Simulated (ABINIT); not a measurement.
Input of an ABINIT 10.8.3 (patched build) run:

run.abi

```
pp_dirpath "./"
pseudos "Pt.GGA_PBE-JTH.xml, Al.GGA_PBE-JTH.xml"

acell 3*1.0
rprim
     5.8421752417     0.0000000000     0.0000000000
     0.0000000000     5.8421752417     0.0000000000
     0.0000000000     0.0000000000     5.8421752417
ntypat 2
znucl 78 13
natom 2
typat 1 2
xcart
     1.5457730000     1.5457730000     1.5457730000
     0.0000000000     0.0000000000     0.0000000000 Angstrom

ecut 12.0
pawecutdg 24.0
pawxcdev 0

kptopt 1
ngkpt 7 7 7
nshiftk 1
shiftk 0.0 0.0 0.0

ixc 11

nband 11
occopt 3
tsmear 0.00183747

nstep 100
tolvrs 1.0e-9

iomode 3
prtwf 0
prteig 0
prtebands 0
enunit 1
prtden 1
prtvha 1
prtvclmb 1
prtpot 1
```

Potentials or basis: JTH PAW PBE v2.0.

Launch:

```sh
$ abinit run.abi > log 2>&1
```

Q: What does it give for the band gap on the k mesh?

A: None (metal or under the smearing width).

 The run has no spin-orbit coupling, so splittings on Pt are missing.

Timing: the PBE single point behind this (2 atoms in its input) took 4.4 s of wall time on one thread of AMD EPYC 9R45 (Zen 5). The host was shared with other jobs, which can slow a run.
